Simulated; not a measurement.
The cell is COD entry 4343683, as deposited and not checked against the literature; nothing was relaxed.

ScCl: DFT, PBE, PAW with the program's default frozen-core files, scalar-relativistic.

```yaml
crystal:
  lattice:
    - [1.7365008168, 1.002569214, 8.90333]
    - [-1.7365008168, 1.002569214, 8.90333]
    - [0.0, -2.0051384281, 8.90333]
  atoms:
    - { symbol: Sc, position: [0.2137, 0.2137, 0.2137] }
    - { symbol: Sc, position: [0.7863, 0.7863, 0.7863] }
    - { symbol: Cl, position: [0.3914, 0.3914, 0.3914] }
    - { symbol: Cl, position: [0.6086, 0.6086, 0.6086] }
kpoints:
  mp_grid: { grid: [10, 10, 10] }
  band_path:
    path:
      - [0.0, 0.0, 0.0]
      - [0.5, 0.5, 0.5]
      - [0.8248799117, 0.1751200883, 0.5]
      - [0.5, -0.1751200883, 0.1751200883]
      - [0.5, 0.0, 0.0]
      - [0.0, 0.0, 0.0]
      - [0.3375600441, -0.3375600441, 0.0]
      - [0.6624399559, 0.0, 0.3375600441]
      - [0.5, 0.0, 0.5]
    npoints: 8
scf:
  occupations: { method: fermi_dirac, width: 0.02 }
hamiltonian:
  xc: pbe
  pseudopotentials: { kind: paw }
output:
  forces: true
  stress: true
  eigenvalues: true
  efg: { contact_densities: true }
  populations: true
  bader: true
  dos: { projected: true, de: 0.2, e_range: [-14, 8] }
```

Output:

```
basis.fft_grid_basis auto: the FFT boxes are laid along the combinations [[1, 0, -1], [0, 1, -1], [0, 0, 1]] of the cell's own vectors, 3.473, 3.473 and 9.126 Å long. The dense box has 24×24×64 points. Along the cell's own vectors, as sized, it would have 64×64×64, 7.11 times as many. Of the 12 symmetry operations that the crystal satisfies within crystal.symmetry.tolerance (time reversal apart; of a slab, those that keep its plane) the dense box along the cell's own vectors carries 12, and the one as laid loses 8 of those. basis.fft_grid_basis: typed keeps the cell's own vectors: state it where this run's energies or levels are differenced outside the engine with another run's, or held beside a run that keeps those vectors.
Engine: dft
Pseudopotentials: kind: paw
Pseudopotential: Sc, paw, valence charge 11, recommended cutoff 420 eV (normal)
Pseudopotential: Cl, paw, valence charge 7, recommended cutoff 420 eV (normal)
Functional definition: PBE
  parameter kappa = 0.804
  parameter beta = 0.06672455060314922
  exchange = pbe_x(kappa = kappa, mu = beta*pi^2/3)
  correlation = pbe_c(beta = beta)
Crystal: 4 atoms, lattice volume = 93.002 Å³
Basis set: ecut = 420 eV, 1805 PW (Γ), FFT grids on a1−a3, a2−a3, a3, exchange–correlation on 48×48×128 points (8 copies of the dense FFT grid, shifted against one another)
Bands: 22, of which v1, the nominal top of the filled ones, is band 18 counted from 1 (17 counted from 0)
Symmetry: 12 space group operations
Space group: R-3m (ITA 166), of the structure as read, at distance tolerance 4.5e-5 Å
k-points: 116 of 1000
Non-local potential: Sc, projectors of the file, l = 0: 3, l = 1: 2, l = 2: 3, l = 3: 1
Non-local potential: Cl, projectors of the file, l = 0: 2, l = 1: 2, l = 2: 2
PAW form: soft (Blöchl's): semilocal exchange-correlation on the pseudo side does not see the compensation charge
PAW one-centre angular grid: Sc, 590 points (default); XC on 64 Gauss nodes
PAW one-centre angular grid: Cl, 110 points (default); XC on 64 Gauss nodes
Initial density: superposition of atomic densities (neutral atoms: chi_scale 0, normalization atom), corrected by the library's trained network
Initial wavefunctions: pseudopotential atomic-orbital guess
Functional: x = pbe(κ = 0.804, μ = 0.2195149727645171), c = pbe(β = 0.06672455060314922)
SCF iter   1: F=—  HF=-6436.197987 eV  |F-HF|=—  |Δ(HF+E_count)|=         —  Δρ=2.16e-3  dr2=4.31e-3  ethr=1.77e-3  ⟨swp⟩=4.7  Hψ=11103  notcnv=0
preconditioner: auto → LDOS  [metal: Δε(μ)=0.002 eV  Ē_g=7.843 eV  σ=0.020 eV  W_gap=0.03  n_scr=24 (ndim 8)  ℏωp=17.2 eV  f_vac=0.036  D(μ)=14.35/eV (n_scr^D=218)  β→1.0]
SCF iter   2: F=—  HF=-6436.198571 eV  |F-HF|=—  |Δ(HF+E_count)|=   5.83e-4  Δρ=8.79e-4  dr2=1.06e-3  ethr=1.20e-5  ⟨swp⟩=2.0  Hψ=4922  notcnv=0
SCF iter   3: F=—  HF=-6436.198495 eV  |F-HF|=—  |Δ(HF+E_count)|=   7.56e-5  Δρ=5.79e-4  dr2=6.74e-4  ethr=2.93e-6  ⟨swp⟩=2.0  Hψ=4372  notcnv=0
SCF iter   4: F=—  HF=-6436.198385 eV  |F-HF|=—  |Δ(HF+E_count)|=   1.10e-4  Δρ=2.07e-4  dr2=1.29e-4  ethr=1.87e-6  ⟨swp⟩=2.0  Hψ=3339  notcnv=0
SCF iter   5: F=—  HF=-6436.198379 eV  |F-HF|=—  |Δ(HF+E_count)|=   5.28e-6  Δρ=9.24e-5  dr2=2.21e-5  ethr=3.59e-7  ⟨swp⟩=2.2  Hψ=3474  notcnv=0
SCF iter   6: F=—  HF=-6436.198363 eV  |F-HF|=—  |Δ(HF+E_count)|=   1.69e-5  Δρ=3.62e-5  dr2=3.00e-6  ethr=6.13e-8  ⟨swp⟩=2.5  Hψ=3969  notcnv=0
SCF iter   7: F=—  HF=-6436.198363 eV  |F-HF|=—  |Δ(HF+E_count)|=   1.08e-7  Δρ=1.66e-5  dr2=1.75e-7  ethr=8.32e-9  ⟨swp⟩=2.0  Hψ=4181  notcnv=0
SCF iter   8: F=-6436.198363 eV  HF=-6436.198363 eV  |F-HF|=2.13e-9  |Δ(HF+E_count)|=   1.99e-8  Δρ=4.61e-6  dr2=1.73e-8  ethr=2.78e-10  ⟨swp⟩=4.7  Hψ=9814  notcnv=0
SCF 1 converged in 8 iterations: F = -6436.198363 eV  dr2 = 1.73e-8
  greatest PAW one-centre occupation: 0.998 electrons in one spin orbital (limit 2), on the Sc atom at site 1 (counted from 0), in its partial waves of l = 0
NSCF: frozen V_eff on 65 k-points
SCF converged after 8 iterations
Free energy (F): -6436.198363 eV
Harris-Foulkes:  -6436.198363 eV  (|F-HF|=2.13e-9)
Internal energy: -6436.179619 eV  (E = F + TS)
E sigma→0 (E₀):  -6436.188991 eV
Entropy (-TS):   -0.018744 eV (-4.686 meV/atom)
Fermi energy:    7.453855 eV
--- Per-component energies (eV) ---
  E_band       = -396.955687
  E_kinetic    = 845.235548
  E_local      = -2566.093938  (includes V_loc(G=0)·N_el)
  E_nonlocal   = 221.374287
  E_hartree    = 915.491911
  E_xc         = -423.847912
  E_vxc        = -503.622281  (∫ρ·V_xc dr)
  E_paw        = -3228.947458  (= ΣΔE_a)
  E_vpaw       = -224.832523  (= ΣTr[D̂ρ^β])
  E_aug_tail   = 0.000201  (compensation charges beyond the density's cutoff)
  E_ewald      = -2199.392259
  E_smearing   = -0.018744  (= −TS)
  E_closure    = -0.000000  (closes the sum)
  Σ components = -6436.198363   (vs F -6436.198363, Δ=0.00e0)
--- Forces (eV/Å), atoms counted from 1 ---
  atom   1  Sc     0.00000000    -0.00000000     0.30722242
  atom   2  Sc     0.00000000     0.00000000    -0.30722242
  atom   3  Cl     0.00000000    -0.00000000     0.24042727
  atom   4  Cl     0.00000000     0.00000000    -0.24042727
  max |Σ_I F_I| component: 5.55e-17 eV/Å
--- Stress (GPa, compression-positive) ---
        1.163656       0.000000       0.000000
        0.000000       1.163656       0.000000
        0.000000       0.000000       0.669415
  P = ⅓ Tr σ = 0.9989 GPa (9.989 kbar)
--- PAW observables at the nuclei: V_zz in 10²¹ V/m², potentials from the cell's mean, atoms counted from 1 ---
  atom   1  Sc V_zz =    -1.839602   η = 0.0000   by run symmetry: allowed
            electrostatic potential = -2366.395448 V   contact ρ = 48557.201833 e/Å³
  atom   2  Sc V_zz =    -1.839602   η = 0.0000   by run symmetry: allowed
            electrostatic potential = -2366.395448 V   contact ρ = 48557.201833 e/Å³
  atom   3  Cl V_zz =    +1.297887   η = 0.0000   by run symmetry: allowed
            electrostatic potential = -1775.236769 V   contact ρ = 24095.428840 e/Å³
  atom   4  Cl V_zz =    +1.297887   η = 0.0000   by run symmetry: allowed
            electrostatic potential = -1775.236769 V   contact ρ = 24095.428840 e/Å³
--- Band table (eV; the first three rows and the last of 116) ---
  k-point 0: bands = ["-42.2474", "-42.2136", "-20.9597", "-20.7955", "-20.7955", "-20.7666", "-20.7579", "-20.7579", "-9.4108", "-9.2188", "1.2783", "2.4333", "3.7084", "3.7084", "3.8027", "3.8027", "5.3180", "7.6835", "8.9036", "8.9036", "9.0683", "9.3470"]
  k-point 1: bands = ["-42.2449", "-42.2126", "-20.9528", "-20.8243", "-20.8008", "-20.7757", "-20.7606", "-20.7551", "-9.3619", "-9.1787", "1.3833", "2.4834", "3.4122", "3.4553", "3.6509", "3.7577", "5.4958", "7.6161", "8.6880", "8.9307", "9.1199", "9.4089"]
  k-point 2: bands = ["-42.2381", "-42.2100", "-20.9368", "-20.8775", "-20.8182", "-20.8142", "-20.7680", "-20.7487", "-9.2301", "-9.0719", "1.6565", "2.5538", "2.7258", "2.8132", "3.5102", "3.6349", "5.8006", "7.4867", "8.2477", "9.0529", "9.0547", "9.5737"]
  k-point 115: bands = ["-42.2475", "-42.2136", "-20.9596", "-20.7955", "-20.7955", "-20.7667", "-20.7579", "-20.7579", "-9.3977", "-9.2327", "1.5358", "2.0187", "3.7353", "3.7353", "3.7749", "3.7749", "5.7487", "7.3749", "8.8854", "8.8854", "9.0868", "9.3775"]
--- Löwdin populations: 4 sites ---
  site symbol       q [e]
     0     Sc     10.5171
     1     Sc     10.5171
     2     Cl      7.3074
     3     Cl      7.3074
  spilling = 0.009750 (of n_electrons = 36.000000)
--- Bader charges: 4 sites ---
  site symbol  charge [e]  shift [e]
     0     Sc      0.7535     0.0002
     1     Sc      0.7536     0.0002
     2     Cl     -0.7536     0.0002
     3     Cl     -0.7536     0.0002
  estimated error of the sums over rays = 3.6e-4 e
```

populations.tsv:

```
# site	symbol	l	j	q
# orbitals = lowdin
# n_electrons = 36.000000
# spilling = 0.009750
0	Sc	0_3S	-	1.976670
0	Sc	0_4S	-	0.722441
0	Sc	1_3P	-	5.994072
0	Sc	2_3D	-	1.823903
1	Sc	0_3S	-	1.976670
1	Sc	0_4S	-	0.722441
1	Sc	1_3P	-	5.994072
1	Sc	2_3D	-	1.823903
2	Cl	0_3S	-	1.884017
2	Cl	1_3P	-	5.423395
3	Cl	0_3S	-	1.884017
3	Cl	1_3P	-	5.423395
```

bader_charges.tsv:

```
# site	symbol	x_ang	y_ang	z_ang	partial_charge_e	electrons	volume_ang3	relative_density_drop	shared_charge_e	partial_wave_shift_e
# quadrature_error_electrons = 3.6e-4
0	Sc	0.0000	0.0000	5.7079	0.75353	20.24647	19.02	-	0.75353	0.00019
1	Sc	0.0000	0.0000	21.0021	0.75359	20.24641	19.02	-	0.75359	0.00019
2	Cl	0.0000	0.0000	10.4543	-0.75357	17.75357	27.43	-	-0.75357	0.00019
3	Cl	0.0000	0.0000	16.2557	-0.75356	17.75356	27.43	-	-0.75356	0.00019
```

The run behind this (4 atoms in its input) needed 42 s (wall time) on one thread (processor not recorded). The program was a development build.
